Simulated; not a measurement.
# TiO2 (P4_2/mnm): settings compared

One crystal, TiO2, is run at these levels: PBE+U, revPBE+D3(BJ), PBE; tasks: band structure, single point, equation of state.

Program: an electronic-structure code. These are calculated values, not measurements. Logs are shortened: lines on timing, memory, paths and dates and some standing lists are left out, and cuts for length are marked.

**What was measured.**

“Shallow Valence Band of Rutile GeO2 and P-type Doping”, 2020, arxiv:2011.08928 quotes, for a bulk crystal of TiO2 at 1.6 K: band gap 3.03 eV (direct).

The results are compared with them further down.

## 1. Starting point

The structure is tetragonal, space group P4_2/mnm (No. 136). The conventional cell has a = 4.600 Å, b = 4.600 Å, c = 2.959 Å, α = 90.00°, β = 90.00°, γ = 90.00°. Ti (site symmetry mmm) has 6 O at 1.95 to 1.98 Å as nearest neighbours. Around O (site symmetry m2m) lie 3 Ti at 1.95 to 1.98 Å.

The cell is a database's computed one.

## 2. Band structure, PBE+U

Input file input.yaml:

```yaml
crystal:
  lattice:
    - [4.5998373239, 0.0, 0.0]
    - [0.0, 4.5998373239, 0.0]
    - [0.0, 0.0, 2.95921356]
  atoms:
    - { symbol: Ti, position: [0.0, 0.0, 0.5] }
    - { symbol: Ti, position: [0.5, 0.5, 0.0] }
    - { symbol: O, position: [0.30432132, 0.30432132, 0.5] }
    - { symbol: O, position: [0.19567868, 0.80432132, 0.0] }
    - { symbol: O, position: [0.80432132, 0.19567868, 0.0] }
    - { symbol: O, position: [0.69567868, 0.69567868, 0.5] }
hamiltonian:
  xc: pbe
  pseudopotentials: { kind: paw }
  hubbard: { sites: [{ species: Ti, l: d, u_eff: 6.0 }] }
kpoints:
  mp_grid: { grid: [6, 6, 9] }
  band_path:
    path:
      - [[0.0, 0.0, 0.0], [0.0, 0.5, 0.0], [0.5, 0.5, 0.0], [0.0, 0.0, 0.0], [0.0, 0.0, 0.5], [0.0, 0.5, 0.5], [0.5, 0.5, 0.5], [0.0, 0.0, 0.5]]
      - [[0.0, 0.5, 0.0], [0.0, 0.5, 0.5]]
      - [[0.5, 0.5, 0.0], [0.5, 0.5, 0.5]]
    npoints: 14
scf:
  occupations: { method: fermi_dirac, width: 0.05 }
  n_extra_bands: 15
output:
  forces: true
  stress: true
  eigenvalues: true
  fatbands: true
```

Potentials or basis: built-in PAW.

On the command line:

```bash
> dft run input.yaml --threads 2 --pin off --max-ram 5120MiB --backend cpu --events-out ev --progress --plain --runs-dir out
```

What it wrote:

```text
Warning: RAYON_NUM_THREADS=2 ignored (pool sized by the plan → 2); use --threads N
Ti: projections on atomic orbitals take those of the free atom [Ne] 3s2 3p6 3d2 4s2, of charge +0.00 (hamiltonian.pseudopotentials.projection_atoms); the dataset's partial waves leave at most 4.1e-7 of an orbital's norm unspanned inside its sphere
O: projections on atomic orbitals take those of the free atom [He] 2s2 2p4, of charge +0.00 (hamiltonian.pseudopotentials.projection_atoms); the dataset's partial waves leave at most 1.9e-8 of an orbital's norm unspanned inside its sphere
scf.n_extra_bands = 15 over 24 filled bands (N_el = 48.0): the run solves 39 bands
Engine: dft, x86_64-unknown-linux-gnu
Pseudopotentials: kind: paw
Pseudopotential: Ti, paw, valence charge 12, recommended cutoff 420 eV (normal), Ti.paw
Pseudopotential: O, paw, valence charge 6, recommended cutoff 420 eV (normal), O.paw
Functional definition: PBE
  parameter kappa = 0.804
  parameter beta = 0.06672455060314922
  exchange = pbe_x(kappa = kappa, mu = beta*pi^2/3)
  correlation = pbe_c(beta = beta)
Crystal: 6 atoms, lattice volume = 62.613 Å³
Basis set: ecut = 420 eV, 1217 PW (Γ), exchange–correlation on 64×64×40 points (8 copies of the dense FFT grid, shifted against one another)
Bands: 39, of which v1, the nominal top of the filled ones, is band 24 counted from 1 (23 counted from 0)
Symmetry: 16 space group operations
Space group: P42/mnm (ITA 136), of the structure as read, at distance tolerance 4.0e-5 Å
k-points: 50 of 324
Non-local potential: Ti, projectors of the file, l = 0: 3, l = 1: 2, l = 2: 3, l = 3: 1
Non-local potential: O, projectors of the file, l = 0: 2, l = 1: 2, l = 2: 1
PAW form: soft (Blöchl's): semilocal exchange-correlation on the pseudo side does not see the compensation charge
PAW one-centre angular grid: Ti, 590 points (default); XC on 64 Gauss nodes
PAW one-centre angular grid: O, 110 points (default); XC on 64 Gauss nodes
Initial density: superposition of atomic densities (chi_scale 0.1, normalization cell, long waves of neutral atoms under a Hubbard term (reshape's long-wave potential 0.00 eV rms, cloud 2.26 Å wide))
Initial wavefunctions: pseudopotential atomic-orbital guess
Functional: x = pbe(κ = 0.804, μ = 0.2195149727645171), c = pbe(β = 0.06672455060314922)
SCF iter   1: F=—  HF=-7268.681780 eV  |F-HF|=—  |Δ(HF+E_count)|=         —  Δρ=1.12e-1  dr2=8.27e0  ethr=3.10e-3  ⟨swp⟩=5.8  Hψ=7132  notcnv=0  defer=37
preconditioner: auto → Resta (q_TF=auto, 2.610 Å⁻¹)  ε∞=4.3  [insulator: Δε(μ)=3.760 eV  Ē_g=14.653 eV  σ=0.050 eV  W_gap=1.00  n_scr=18 (ndim 8)  ℏωp=26.5 eV  f_vac=0.000  D(μ)=0.00/eV (n_scr^D=0)  ε∞_Penn≈4.3]
SCF iter   2: F=—  HF=-7267.532754 eV  |F-HF|=—  |Δ(HF+E_count)|=    1.15e0  Δρ=6.15e-2  dr2=1.33e0  ethr=3.10e-3  ⟨swp⟩=2.8  Hψ=3661  notcnv=0  defer=411
SCF iter   3: F=—  HF=-7267.463505 eV  |F-HF|=—  |Δ(HF+E_count)|=   6.92e-2  Δρ=2.62e-2  dr2=2.74e-1  ethr=2.77e-3  ⟨swp⟩=2.0  Hψ=2464  notcnv=0  defer=411
SCF iter   4: F=—  HF=-7267.581974 eV  |F-HF|=—  |Δ(HF+E_count)|=   1.18e-1  Δρ=6.30e-3  dr2=2.49e-2  ethr=5.70e-4  ⟨swp⟩=2.5  Hψ=2682  notcnv=0  defer=403
SCF iter   5: F=—  HF=-7267.584866 eV  |F-HF|=—  |Δ(HF+E_count)|=   2.89e-3  Δρ=2.19e-3  dr2=3.78e-3  ethr=5.20e-5  ⟨swp⟩=3.1  Hψ=3283  notcnv=0  defer=388
SCF iter   6: F=—  HF=-7267.585444 eV  |F-HF|=—  |Δ(HF+E_count)|=   5.78e-4  Δρ=9.86e-4  dr2=6.51e-4  ethr=7.88e-6  ⟨swp⟩=2.1  Hψ=2606  notcnv=0  defer=388
SCF iter   7: F=—  HF=-7267.585398 eV  |F-HF|=—  |Δ(HF+E_count)|=   4.67e-5  Δρ=3.24e-4  dr2=6.44e-5  ethr=1.36e-6  ⟨swp⟩=1.9  Hψ=1786  notcnv=0  defer=388
SCF iter   8: F=—  HF=-7267.585392 eV  |F-HF|=—  |Δ(HF+E_count)|=   5.56e-6  Δρ=4.84e-5  dr2=1.63e-6  ethr=1.34e-7  ⟨swp⟩=2.9  Hψ=3145  notcnv=0  defer=388
SCF iter   9: F=-7267.585392 eV  HF=-7267.585392 eV  |F-HF|=1.86e-8  |Δ(HF+E_count)|=   6.53e-8  Δρ=5.13e-6  dr2=2.07e-8  ethr=2.08e-10  ⟨swp⟩=9.0  Hψ=9588  notcnv=0
SCF 1 converged in 9 iterations: F = -7267.585392 eV  dr2 = 2.07e-8
NSCF: frozen V_eff on 129 k-points
SCF converged after 9 iterations
Free energy (F): -7267.585392 eV
Harris-Foulkes:  -7267.585392 eV  (|F-HF|=1.86e-8)
Internal energy: -7267.585392 eV  (E = F + TS)
E sigma→0 (E₀):  -7267.585392 eV
Fermi energy:    10.899350 eV
--- Per-component energies (eV) ---
  E_band       = -394.589838
  E_kinetic    = 1248.171974
  E_local      = -3076.740083  (includes V_loc(G=0)·N_el)
  E_nonlocal   = 192.282622
  E_hartree    = 1166.658171
  E_xc         = -494.044658
  E_vxc        = -625.698356  (∫ρ·V_xc dr)
  E_hubbard    = 9.147011  (on-site DFT+U / exact-exchange correction)
  E_vhub       = 6.333493  (the Hubbard potential's part of the band-sum identity)
  E_paw        = -2719.975459  (= ΣΔE_a)
  E_vpaw       = -472.264744  (= ΣTr[D̂ρ^β])
  E_aug_tail   = 0.010243  (compensation charges beyond the density's cutoff)
  E_ewald      = -3593.095214
  E_smearing   = -0.000000  (= −TS)
  E_closure    = -0.000000  (closes the sum)
  Σ components = -7267.585392   (vs F -7267.585392, Δ=0.00e0)
--- Forces (eV/Å), atoms counted from 1 ---
  atom   1  Ti     0.00000000    -0.00000000     0.00000000
  atom   2  Ti     0.00000000     0.00000000     0.00000000
  atom   3  O      0.00816479     0.00816479     0.00000000
  atom   4  O     -0.00816479     0.00816479     0.00000000
  atom   5  O      0.00816479    -0.00816479     0.00000000
  atom   6  O     -0.00816479    -0.00816479     0.00000000
  max |Σ_I F_I| component: 3.47e-18 eV/Å
--- Stress (GPa, compression-positive) ---
        7.864500       0.000000       0.000000
        0.000000       7.864500       0.000000
        0.000000       0.000000      14.148129
  P = ⅓ Tr σ = 9.9590 GPa (99.590 kbar)
--- Band table (eV; the first three rows and the last of 50) ---
  k-point 0: bands = ["-48.8767", "-48.8579", "-25.1072", "-25.1072", "-24.9660", "-24.9660", "-24.9169", "-24.8863", "-8.7546", "-7.3665", "-6.8339", "-6.8339", "3.8519", "4.3458", "5.0716", "5.7517", "5.7517", "6.8691", "6.8691", "7.4444", "8.7816", "9.0877", "9.0877", "9.6466", "12.3007", "12.4081", "12.7905", "12.7905", "12.7915", "13.7699", "14.2992", "15.8975", "15.8975", "16.9400", "17.1319", "20.7945", "20.7945", "24.0552", "24.5275"]
  k-point 1: bands = ["-48.8726", "-48.8556", "-25.0947", "-25.0947", "-24.9638", "-24.9638", "-24.9629", "-24.9357", "-8.6296", "-7.3052", "-6.8723", "-6.8723", "4.0061", "4.4599", "5.2024", "5.5945", "5.5945", "7.0965", "7.1482", "7.1482", "8.3145", "8.8833", "8.8833", "9.5646", "12.4863", "12.5607", "12.7328", "12.8861", "12.8861", "13.9793", "14.2342", "15.6950", "15.6950", "16.7461", "17.5257", "21.2971", "21.2971", "24.0597", "24.4596"]
  k-point 2: bands = ["-48.8603", "-48.8484", "-25.0789", "-25.0626", "-25.0626", "-25.0603", "-24.9594", "-24.9594", "-8.2900", "-7.1658", "-6.9744", "-6.9744", "4.4206", "4.7411", "5.4633", "5.4633", "5.5861", "6.3416", "7.3540", "7.5973", "7.5973", "8.3366", "8.3366", "9.2614", "12.6540", "12.6621", "13.0604", "13.1489", "13.1489", "14.0413", "14.4100", "15.3564", "15.3564", "16.1994", "18.5344", "22.4494", "22.4494", "24.0861", "24.0986"]
  k-point 49: bands = ["-48.8306", "-48.8306", "-25.2934", "-25.2934", "-24.9919", "-24.9919", "-24.9649", "-24.9649", "-7.2624", "-7.2624", "-7.1373", "-7.1373", "4.8157", "4.8157", "5.0110", "5.0110", "6.0229", "6.0229", "6.7386", "6.7386", "8.3857", "8.3857", "8.8471", "8.8471", "12.9622", "12.9622", "13.1988", "13.1988", "13.5777", "13.5777", "15.1313", "15.1313", "15.2522", "15.2522", "21.0020", "21.0020", "23.2673", "23.2673", "24.1894"]
Occupation matrices written to <dir>
```

Wall time 4.7 s (2 threads of AMD EPYC 9R45 (Zen 5), shared host); peak memory 0.58 GiB.

What came out:

* Free energy: -7267.5854 eV
* Pressure: 10.0 GPa
* Largest force: 0.012 eV/Å
* Band gap on the k mesh: 2.56 eV, indirect (least direct gap 2.65 eV)
* Band gap along the path: 2.56 eV, indirect (least direct gap 2.65 eV)

Forces on the atoms (eV/Å):
```
Ti   0.000  0.000  0.000
Ti   0.000  0.000  0.000
O    0.008  0.008  0.000
O   -0.008  0.008  0.000
O    0.008 -0.008  0.000
O   -0.008 -0.008  0.000
```

Levels at the corners of the path, in eV from the valence-band top:
| point | band 22 | band 23 | band 24 | band 25 | band 26 | band 27 |
| --- | --- | --- | --- | --- | --- | --- |
| Γ | -0.56 | -0.56 | 0.00 | 2.65 | 2.76 | 3.14 |
| X | -1.72 | -0.80 | -0.80 | 3.18 | 3.18 | 3.65 |
| M | -1.50 | -1.25 | -1.25 | 2.56 | 2.56 | 3.16 |
| Γ | -0.56 | -0.56 | 0.00 | 2.65 | 2.76 | 3.14 |
| Z | -2.23 | -1.51 | -1.51 | 3.52 | 3.52 | 3.90 |
| R | -1.94 | -1.13 | -1.13 | 2.69 | 2.69 | 3.89 |
| A | -1.23 | -0.76 | -0.76 | 3.28 | 3.28 | 3.57 |
| Z | -2.23 | -1.51 | -1.51 | 3.52 | 3.52 | 3.90 |
| X | -1.72 | -0.80 | -0.80 | 3.18 | 3.18 | 3.65 |
| R | -1.94 | -1.13 | -1.13 | 2.69 | 2.69 | 3.89 |
| M | -1.50 | -1.25 | -1.25 | 2.56 | 2.56 | 3.16 |
| A | -1.23 | -0.76 | -0.76 | 3.28 | 3.28 | 3.57 |

Eigenvalues of the final occupation matrices:
```csv
site,spin,trace,eigenvalues
site 1,1,1.00,0.11 0.14 0.14 0.29 0.31
site 2,1,1.00,0.11 0.14 0.14 0.29 0.31
```

Caveat: the pressure holds a Pulay correction of +0.7 GPa for the finite cutoff.

## 3. Single point, revPBE+D3(BJ), 9.81 Å³/atom (volume scaled by 0.94)

Input file input.yaml:

```yaml
crystal:
  lattice:
    - [4.5059367448, 0.0, 0.0]
    - [0.0, 4.5059367448, 0.0]
    - [0.0, 0.0, 2.8988044961]
  atoms:
    - { symbol: Ti, position: [0.0, 0.0, 0.5] }
    - { symbol: Ti, position: [0.5, 0.5, 0.0] }
    - { symbol: O, position: [0.30432132, 0.30432132, 0.5] }
    - { symbol: O, position: [0.19567868, 0.80432132, 0.0] }
    - { symbol: O, position: [0.80432132, 0.19567868, 0.0] }
    - { symbol: O, position: [0.69567868, 0.69567868, 0.5] }
hamiltonian:
  xc: revpbe
  pseudopotentials: { kind: paw }
  dispersion: d3bj
kpoints:
  mp_grid: { grid: [6, 6, 9] }
scf:
  occupations: { method: fermi_dirac, width: 0.05 }
output:
  forces: true
  stress: true
  eigenvalues: true
```

Potentials or basis: built-in PAW.

On the command line:

```bash
> dft run input.yaml --threads 2 --pin off --max-ram 5120MiB --backend cpu --events-out ev --progress --plain --runs-dir out
```

What it wrote:

```text
Warning: RAYON_NUM_THREADS=2 ignored (pool sized by the plan → 2); use --threads N
[... 4 set-up lines as earlier in the session ...]
Functional definition: revPBE
  parameter kappa = 1.245
[... 3 set-up lines as earlier in the session ...]
Crystal: 6 atoms, lattice volume = 58.856 Å³
Basis set: ecut = 420 eV, 1161 PW (Γ), exchange–correlation on 64×64×40 points (8 copies of the dense FFT grid, shifted against one another)
Bands: 30, of which v1, the nominal top of the filled ones, is band 24 counted from 1 (23 counted from 0)
[... 1 set-up line as earlier in the session ...]
Space group: P42/mnm (ITA 136), of the structure as read, at distance tolerance 3.9e-5 Å
k-points: 50 of 324
[... 3 set-up lines as earlier in the session ...]
PAW frozen core: Ti, regenerated for the run's functional, and the local potential with it (the file was generated under x = pbe(κ = 0.804, μ = 0.2195149727645171), c = pbe(β = 0.06672455060314922))
PAW frozen core: O, regenerated for the run's functional, and the local potential with it (the file was generated under x = pbe(κ = 0.804, μ = 0.2195149727645171), c = pbe(β = 0.06672455060314922))
[... 2 set-up lines as earlier in the session ...]
Initial density: superposition of atomic densities (neutral atoms: chi_scale 0, normalization atom), corrected by the library's trained network
[... 1 set-up line as earlier in the session ...]
Functional: x = revpbe(κ = 1.245, μ = 0.2195149727645171), c = pbe(β = 0.06672455060314922)
SCF iter   1: F=—  HF=-7291.102923 eV  |F-HF|=—  |Δ(HF+E_count)|=         —  Δρ=3.28e-3  dr2=3.92e-3  ethr=1.77e-3  ⟨swp⟩=5.1  Hψ=6015  notcnv=0
preconditioner: auto → Resta (q_TF=auto, 2.637 Å⁻¹)  ε∞=8.7  [insulator: Δε(μ)=2.054 eV  Ē_g=9.861 eV  σ=0.050 eV  W_gap=1.00  n_scr=18 (ndim 8)  ℏωp=27.4 eV  f_vac=0.009  D(μ)=0.00/eV (n_scr^D=0)  ε∞_Penn≈8.7]
SCF iter   2: F=—  HF=-7291.103707 eV  |F-HF|=—  |Δ(HF+E_count)|=   7.84e-4  Δρ=1.81e-3  dr2=1.25e-3  ethr=8.17e-6  ⟨swp⟩=2.3  Hψ=2444  notcnv=0
SCF iter   3: F=—  HF=-7291.104358 eV  |F-HF|=—  |Δ(HF+E_count)|=   6.51e-4  Δρ=3.01e-4  dr2=6.78e-5  ethr=2.61e-6  ⟨swp⟩=2.2  Hψ=2190  notcnv=0
SCF iter   4: F=—  HF=-7291.104232 eV  |F-HF|=—  |Δ(HF+E_count)|=   1.26e-4  Δρ=1.04e-4  dr2=7.90e-6  ethr=1.41e-7  ⟨swp⟩=2.0  Hψ=2226  notcnv=0
SCF iter   5: F=—  HF=-7291.104242 eV  |F-HF|=—  |Δ(HF+E_count)|=   9.84e-6  Δρ=2.60e-5  dr2=5.00e-7  ethr=1.65e-8  ⟨swp⟩=2.0  Hψ=2240  notcnv=0
SCF iter   6: F=-7291.104243 eV  HF=-7291.104243 eV  |F-HF|=2.21e-8  |Δ(HF+E_count)|=   6.48e-7  Δρ=5.61e-6  dr2=1.46e-8  ethr=2.08e-10  ⟨swp⟩=6.9  Hψ=6032  notcnv=0
SCF 1 converged in 6 iterations: F = -7291.104243 eV  dr2 = 1.46e-8
SCF converged after 6 iterations
Free energy (F): -7291.104243 eV
Harris-Foulkes:  -7291.104243 eV  (|F-HF|=2.21e-8)
Internal energy: -7291.104243 eV  (E = F + TS)
E sigma→0 (E₀):  -7291.104243 eV
Fermi energy:    11.133126 eV
--- Per-component energies (eV) ---
  E_band       = -346.207194
  E_kinetic    = 1258.824958
  E_local      = -2988.594823  (includes V_loc(G=0)·N_el)
  E_nonlocal   = 192.996318
  E_hartree    = 1147.061227
  E_xc         = -496.723102
  E_vxc        = -628.208054  (∫ρ·V_xc dr)
  E_paw        = -2733.479110  (= ΣΔE_a)
  E_vpaw       = -475.356728  (= ΣTr[D̂ρ^β])
  E_aug_tail   = 0.010195  (compensation charges beyond the density's cutoff)
  E_ewald      = -3667.972812
  E_disp       = -3.089611  (pairwise vdW)
  E_core_change = -0.137484  (= ΣΔE_core)
  E_smearing   = -0.000000  (= −TS)
  E_closure    = 0.000000  (closes the sum)
  Σ components = -7291.104243   (vs F -7291.104243, Δ=0.00e0)
--- Forces (eV/Å), atoms counted from 1 ---
  atom   1  Ti     0.00000000    -0.00000000     0.00000000
  atom   2  Ti     0.00000000    -0.00000000     0.00000000
  atom   3  O     -0.24494129    -0.24494129     0.00000000
  atom   4  O      0.24494129    -0.24494129     0.00000000
  atom   5  O     -0.24494129     0.24494129     0.00000000
  atom   6  O      0.24494129     0.24494129     0.00000000
  max |Σ_I F_I| component: 5.55e-17 eV/Å
--- Stress (GPa, compression-positive) ---
       15.503559       0.000000       0.000000
        0.000000      15.503559       0.000000
        0.000000       0.000000      19.296909
  P = ⅓ Tr σ = 16.7680 GPa (167.680 kbar)
--- Band table (eV; the first three rows and the last of 50) ---
  k-point 0: bands = ["-46.6238", "-46.6005", "-22.9640", "-22.9640", "-22.7502", "-22.7502", "-22.6921", "-22.6469", "-8.4079", "-7.1753", "-6.2731", "-6.2731", "4.1335", "4.4753", "4.8621", "6.1010", "6.1010", "7.4965", "7.4965", "8.1197", "9.4465", "9.6821", "9.6821", "10.1325", "12.1794", "12.5221", "12.7603", "12.8692", "12.8692", "15.0064"]
  k-point 1: bands = ["-46.6169", "-46.5950", "-22.9463", "-22.9463", "-22.7593", "-22.7470", "-22.7470", "-22.7180", "-8.2612", "-7.0862", "-6.3493", "-6.3493", "4.3277", "4.6255", "5.0123", "5.9567", "5.9567", "7.7278", "7.7637", "7.7637", "8.9128", "9.4244", "9.4244", "10.0636", "12.5125", "12.6489", "12.6739", "13.0382", "13.0382", "15.0185"]
  k-point 2: bands = ["-46.5992", "-46.5813", "-22.9258", "-22.8999", "-22.8999", "-22.8944", "-22.7404", "-22.7404", "-7.8716", "-6.8762", "-6.5413", "-6.5413", "4.8403", "5.0084", "5.4538", "5.8159", "5.8159", "6.9025", "7.8732", "8.2108", "8.2108", "8.7957", "8.7957", "9.7501", "12.5706", "12.8788", "13.1005", "13.4338", "13.4338", "14.7043"]
  k-point 49: bands = ["-46.5605", "-46.5605", "-23.2182", "-23.2182", "-22.7989", "-22.7989", "-22.7458", "-22.7458", "-7.0016", "-7.0016", "-6.6718", "-6.6718", "5.1322", "5.1322", "5.4484", "5.4484", "6.4502", "6.4502", "7.3870", "7.3870", "8.7034", "8.7034", "9.4338", "9.4338", "13.0128", "13.0128", "13.6015", "13.6015", "13.6427", "13.6427"]
```

Wall time 1 s (2 threads of AMD EPYC 9R45 (Zen 5), shared host); peak memory 0.42 GiB.

Results:

```yaml
Free_energy: -7291.1042 eV
Pressure: 16.8 GPa
Largest_force: 0.346 eV/Å
Band_gap_on_the_k_mesh: 2.05 eV, direct
```

Caveat: odd divisions of the mesh miss points on the zone boundary, where band edges often lie, so the gap on the mesh can be too wide; the pressure holds a Pulay correction of +0.7 GPa for the finite cutoff; the PAW data sets come from PBE, with cores solved anew for the run's functional, which leaves a small shift of forces and pressure.

## 4. Single point, revPBE+D3(BJ), 10.02 Å³/atom (volume scaled by 0.96)

Changes to input.yaml since step 3:

```diff
@@ -2,5 +2,5 @@
   lattice:
-    - [4.5059367448, 0.0, 0.0]
-    - [0.0, 4.5059367448, 0.0]
-    - [0.0, 0.0, 2.8988044961]
+    - [4.5376697393, 0.0, 0.0]
+    - [0.0, 4.5376697393, 0.0]
+    - [0.0, 0.0, 2.9192192849]
   atoms:
@@ -24 +24,5 @@
   eigenvalues: true
+  write_density: true
+  write_potential: true
+  elf: true
+  volumetric_format: npy
```

On the command line:

```bash
> dft run input.yaml --threads 2 --pin off --max-ram 5120MiB --backend cpu --events-out ev --progress --plain --runs-dir out
```

Run time: 1.3 s. Hardware: 2 threads of AMD EPYC 9R45 (Zen 5), shared host; peak memory 0.44 GiB.

It converged, with:

```yaml
Free_energy: -7291.2109 eV
Pressure: 10.6 GPa
Largest_force: 0.234 eV/Å
Band_gap_on_the_k_mesh: 1.99 eV, direct
```

Caveat: odd divisions of the mesh miss points on the zone boundary, where band edges often lie, so the gap on the mesh can be too wide; the pressure holds a Pulay correction of +0.7 GPa for the finite cutoff; the PAW data sets come from PBE, with cores solved anew for the run's functional, which leaves a small shift of forces and pressure.

## 5. Single point, revPBE+D3(BJ), 10.23 Å³/atom (volume scaled by 0.98)

Changes to input.yaml since step 4:

```diff
@@ -2,5 +2,5 @@
   lattice:
-    - [4.5376697393, 0.0, 0.0]
-    - [0.0, 4.5376697393, 0.0]
-    - [0.0, 0.0, 2.9192192849]
+    - [4.5689650023, 0.0, 0.0]
+    - [0.0, 4.5689650023, 0.0]
+    - [0.0, 0.0, 2.9393524679]
   atoms:
@@ -24,5 +24 @@
   eigenvalues: true
-  write_density: true
-  write_potential: true
-  elf: true
-  volumetric_format: npy
```

On the command line:

```bash
> dft run input.yaml --threads 2 --pin off --max-ram 5120MiB --backend cpu --events-out ev --progress --plain --runs-dir out
```

Wall time 1.1 s (2 threads of AMD EPYC 9R45 (Zen 5), shared host); peak memory 0.43 GiB.

Results (log left out):

* Free energy: -7291.2722 eV
* Pressure: 5.1 GPa
* Largest force: 0.130 eV/Å
* Band gap on the k mesh: 1.94 eV, direct

Caveat: odd divisions of the mesh miss points on the zone boundary, where band edges often lie, so the gap on the mesh can be too wide; the pressure holds a Pulay correction of +0.7 GPa for the finite cutoff; the PAW data sets come from PBE, with cores solved anew for the run's functional, which leaves a small shift of forces and pressure.

(Continued in part 2 of 2.)
